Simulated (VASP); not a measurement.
# CdSe (P6_3mc) in VASP: a series of runs, part 2 of 2

VASP 6.6.1. Earlier steps stand in the parts before.

### Step 3. Single point, PBEsol, non-collinear spin, zero start, spin-orbit coupling

INCAR reads:

```
PREC = Accurate
ENCUT = 520
EDIFF = 1E-7
ISMEAR = 0
SIGMA = 0.01
LREAL = False
LASPH = True
NELM = 150
ALGO = Normal
ISIF = 2
LWAVE = False
LCHARG = False
MAGMOM = 0 0 0 0 0 0 0 0 0 0 0 0
LORBIT = 11
LSORBIT = True
GGA_COMPAT = False
LORBMOM = True
GGA = PS
NBANDS = 50
```

KPOINTS reads:

```
Automatic mesh
0
Gamma
  6 6 4
```

POSCAR reads:

```
CdSe
1.0
    4.3000000000      0.0000000000      0.0000000000
   -2.1500000000      3.7239090000      0.0000000000
    0.0000000000      0.0000000000      7.0200000000
Cd Se
2 2
Direct
    0.3333333333      0.6666666667      0.0000000000
    0.6666666667      0.3333333333      0.5000000000
    0.3333333333      0.6666666667      0.3850000000
    0.6666666667      0.3333333333      0.8850000000
```

Potentials or basis: VASP PAW PBE potentials, release 64 (Cd, Se).

Launch:

```
> cat potpaw_PBE.64/Cd/POTCAR potpaw_PBE.64/Se/POTCAR > POTCAR
> mpirun -np 1 vasp_ncl > vasp.out
```

OUTCAR:

```text
PREC = Accurate
   ENCUT = 520
   EDIFF = 1E-7
   ISMEAR = 0
   LREAL = False
   LASPH = True
   NELM = 150
   ISIF = 2
   LORBIT = 11
   LSORBIT = True
   GGA = PS

 ion  position               nearest neighbor table
   1  0.333  0.667  0.000-   4 2.61   4 2.61   4 2.61   3 2.70
   2  0.667  0.333  0.500-   3 2.61   3 2.61   3 2.61   4 2.70
   3  0.333  0.667  0.385-   2 2.61   2 2.61   2 2.61   1 2.70
   4  0.667  0.333  0.885-   1 2.61   1 2.61   1 2.61   2 2.70

  LATTYP: Found a hexagonal cell.
 ALAT       =     4.3000000000
 C/A-ratio  =     1.6325581395

  Lattice vectors:

 A1 = (   4.3000000000,   0.0000000000,   0.0000000000)
 A2 = (  -2.1500000000,   3.7239090000,   0.0000000000)
 A3 = (   0.0000000000,   0.0000000000,   7.0200000000)

Analysis of symmetry for initial positions (statically):
=====================================================================
 Subroutine PRICEL returns:
[... 1510 lines left out ...]
    -0.0013974    -0.0013826    -0.0042041     0.0000000    -0.0013974
    -0.0056371    -0.0013974     0.0000000    -0.0013974     0.0000000
 l=   3
     0.0000000     0.0000000     0.0000000     0.0000000     0.0000000     0.0000000     0.0000000
     0.0000000     0.0000000     0.0000000     0.0000000     0.0000000     0.0000000     0.0000000
     0.0000000     0.0000000     0.0000000     0.0000000     0.0000000     0.0000000     0.0000000
     0.0000000     0.0000000     0.0000000     0.0000000     0.0000000     0.0000000     0.0000000
[... 49 lines left out ...]
 l=   2
     0.0000000    -0.0000010     0.0000000    -0.0000010    -0.0000081
    -0.0000010     0.0000000    -0.0000052    -0.0000001    -0.0000010
     0.0000000    -0.0000052     0.0000000    -0.0000052     0.0000000
    -0.0000010    -0.0000001    -0.0000052     0.0000000    -0.0000010
    -0.0000081    -0.0000010     0.0000000    -0.0000010     0.0000000
 l=   3
     0.0000000     0.0000000     0.0000000     0.0000000     0.0000000     0.0000000     0.0000000
     0.0000000     0.0000000     0.0000000     0.0000000     0.0000000     0.0000000     0.0000000
     0.0000000     0.0000000     0.0000000     0.0000000     0.0000000     0.0000000     0.0000000
     0.0000000     0.0000000     0.0000000     0.0000000     0.0000000     0.0000000     0.0000000
     0.0000000     0.0000000     0.0000000     0.0000000     0.0000000     0.0000000     0.0000000
     0.0000000     0.0000000     0.0000000     0.0000000     0.0000000     0.0000000     0.0000000
     0.0000000     0.0000000     0.0000000     0.0000000     0.0000000     0.0000000     0.0000000

 total charge

# of ion       s       p       d       tot
------------------------------------------
    1        0.448   0.319   9.551  10.318
    2        0.448   0.319   9.551  10.318
    3        1.445   2.381   0.023   3.848
    4        1.445   2.381   0.023   3.848
--------------------------------------------------
tot          3.786   5.400  19.147  28.333

 magnetization (x)

# of ion       s       p       d       tot
------------------------------------------
    1       -0.000   0.000   0.000  -0.000
    2        0.000  -0.000  -0.000  -0.000
    3        0.000  -0.000   0.000  -0.000
    4       -0.000   0.000   0.000   0.000
--------------------------------------------------
tot         -0.000  -0.000   0.000  -0.000

 magnetization (y)

# of ion       s       p       d       tot
------------------------------------------
    1        0.000   0.000   0.000   0.000
    2        0.000   0.000   0.000   0.000
    3        0.000   0.000   0.000   0.000
    4        0.000  -0.000   0.000  -0.000
--------------------------------------------------
tot          0.000   0.000   0.000   0.000

 magnetization (z)

# of ion       s       p       d       tot
------------------------------------------
    1       -0.000   0.000   0.000  -0.000
    2       -0.000   0.000   0.000  -0.000
    3       -0.000   0.000   0.000   0.000
    4        0.000   0.000  -0.000   0.000
--------------------------------------------------
tot         -0.000   0.000   0.000  -0.000
```

stdout:

```text
POSCAR found type information on POSCAR CdSe
 POSCAR found :  2 types and       4 ions
 scaLAPACK will be used
 -----------------------------------------------------------------------------
|                                                                             |
|                                                                             |
|     You enforced a specific xc type in the INCAR file but a different       |
|     I HOPE YOU KNOW WHAT YOU ARE DOING!                                     |
|                                                                             |
 -----------------------------------------------------------------------------

 LDA part: xc-table for (Slater+PW92), standard interpolation
 POSCAR, INCAR and KPOINTS ok, starting setup
 FFT: planning ... GRIDC
 FFT: planning ... GRID_SOFT
 FFT: planning ... GRID
 WAVECAR not read
 entering main loop
```

It took 9.7 min on 1 thread of Intel Xeon 8259CL, shared host; peak memory 0.57 GiB.

What came out:

* Free energy: -12.4255 eV
* Pressure: 0.5 GPa
* Largest force: 0.275 eV/Å
* Net moment: 0.00 μB per cell
* Valence electrons inside the program's atomic spheres: Cd 10.32; Se 3.85

Forces in eV/Å, atoms in the order of the input:
```
Cd   0.000  0.000  0.275
Cd   0.000  0.000  0.275
Se   0.000  0.000 -0.275
Se   0.000  0.000 -0.275
```

Moments on the atoms (μB; x, y, z):
```
Cd  0.00 0.00 0.00
Cd  0.00 0.00 0.00
Se  0.00 0.00 0.00
Se  0.00 0.00 0.00
```

Caveat: the PAW data sets were made with another functional, which shifts forces and pressure a little.

### Step 4. How close it comes

Step 2. Against the measured gap of CdSe, 1.841 eV (2 K; a printed reference work, data compilation), the calculated 0.58 eV is off by -1.26 eV. So large a miss can be the level of theory's own, or it may mean another phase, state or a wrong row. Spin-orbit coupling on Cd, Se is left out. The value is that of PBEsol, without temperature or zero-point motion. Semilocal functionals fall short of measured gaps as a rule.
